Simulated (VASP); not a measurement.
# MgH2O2: single point with PBE

MgH2O2:

```
Mg H O
1.0
     2.99916    0.00000    0.00000
    -1.49958    2.59735    0.00000
     0.00000    0.00000    4.96374
Mg H O
1 2 2
Direct
  0.00000 0.00000 0.00000
  0.66667 0.33333 0.58674
  0.33333 0.66667 0.41326
  0.66667 0.33333 0.78114
  0.33333 0.66667 0.21886
```

The cell is a database's computed one.

The cell isn't the ideal one: biaxial strain in the a-b plane, c and atoms relaxed: -6.0 %.

| Item | Value |
| --- | --- |
| Program | VASP 6.6.1 |
| Task | single point |
| Functional | PBE |
| Potentials or basis | VASP PAW PBE potentials, release 64 (Mg, H, O) |
| Cutoff | 520 eV |
| k mesh | 12 × 12 × 6 |
| Occupations | gaussian, width 0.02 eV |
| Spin | no spin polarisation |
| Dipole correction | no |
| Further INCAR settings | ALGO = Normal; EDIFF = 1e-07; NBANDS = 16 |

```json
{
  "Pressure": "9.2 GPa",
  "Largest force": "0.131 eV/Å",
  "Band gap on the k mesh": "4.30 eV, direct"
}
```

Forces on the atoms (eV/Å):
```
Mg   0.000  0.000  0.000
H    0.000  0.000 -0.120
H    0.000  0.000  0.120
O    0.000  0.000  0.131
O    0.000  0.000 -0.131
```

Stress tensor (GPa, compression positive):
```
13.49  0.00  0.00
 0.00 13.49  0.00
 0.00  0.00  0.48
```

Levels at points of the mesh, in eV from the valence-band top:
```csv
k point,band 6,band 7,band 8,band 9,band 10,band 11
"(0.00, 0.00, 0.00)",-0.59,0.00,0.00,4.30,9.07,12.04
"(0.50, 0.00, 0.00)",-2.59,-1.20,-0.43,8.25,9.42,10.69
"(0.00, 0.00, 0.50)",-0.50,-0.10,-0.10,5.91,8.83,11.31
"(0.50, 0.00, 0.50)",-2.34,-1.00,-0.67,8.27,8.42,12.37
```

It took 28 s on 1 thread of Intel(R) Xeon(R) Platinum 8488C (Sapphire Rapids), on a shared host, peak memory 0.2 GiB.

A k mesh can miss the band edges.
